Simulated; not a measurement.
EuFe2As2:

```xyz
5
Lattice="0.0000 2.7773 6.0295 2.7492 0.0000 6.0295 2.7492 2.7773 0.0000" Properties=species:S:1:pos:R:3 pbc="T T T"
Eu    0.0000    0.0000    0.0000
As    2.7492    2.7773    7.6792
As    2.7492    2.7773    4.3798
Fe    1.3746    1.3886    3.0147
Fe    4.1237    4.1659    9.0442
```

Base run:

| Property | Result |
| --- | --- |
| Program | unnamed code |
| Functional | RPBE |
| Potentials or basis | built-in PAW |
| Cutoff | 420 eV (not typed: the program's choice for these potentials) |
| k mesh | 7 × 7 × 7 |
| Occupations | fermi-dirac, width 0.05 eV |
| Spin | collinear spin, ferromagnetic start |
| Starting moments | [7.0, 0.0, 0.0, 3.0, 3.0] μB |

Its results: band gap on the k mesh none (metal or under the smearing width); pressure 2.2 GPa; net moment 11.16 μB per cell; site moments Eu +6.78; As -0.06; Fe +2.08 μB; largest force 0.712 eV/Å.

Q: The run is repeated on the same cell with these changes: functional from RPBE to LDA. What comes out?

A: Band gap on the k mesh none (metal or under the smearing width); pressure -14.3 GPa; net moment 7.99 μB per cell; site moments Eu +6.75; As -0.04; Fe +0.54 μB; largest force 1.428 eV/Å.

LDA binds more tightly than RPBE, so the same cell stands under less pressure.

Caveats: spin-orbit coupling is left out, which moves the levels of the heavy elements; without U or exact exchange the f levels are misplaced, which can close gaps and shift moments and volumes; only a ferromagnetic start was run, and an antiferromagnetic order may lie lower in energy; the PAW data sets come from PBE, with cores solved anew for the run's functional, which leaves a small shift of forces and pressure; forces of over 1 eV/Å show positions far from the minimum, so gaps and moduli don't describe the material at rest (some runs).

Wall-clock times with 5 atoms in the input: LDA band structure, 26 s; RPBE band structure, 32 s. They ran on 2 threads of AMD EPYC 9R45 (Zen 5). Launch command: `dft run input.yaml --threads 2 --pin off --max-ram 5632MiB --backend cpu --events-out ev --progress --plain --runs-dir out`. Each time covers all that its run computed. The hosts were shared with other jobs. The program was a development build.
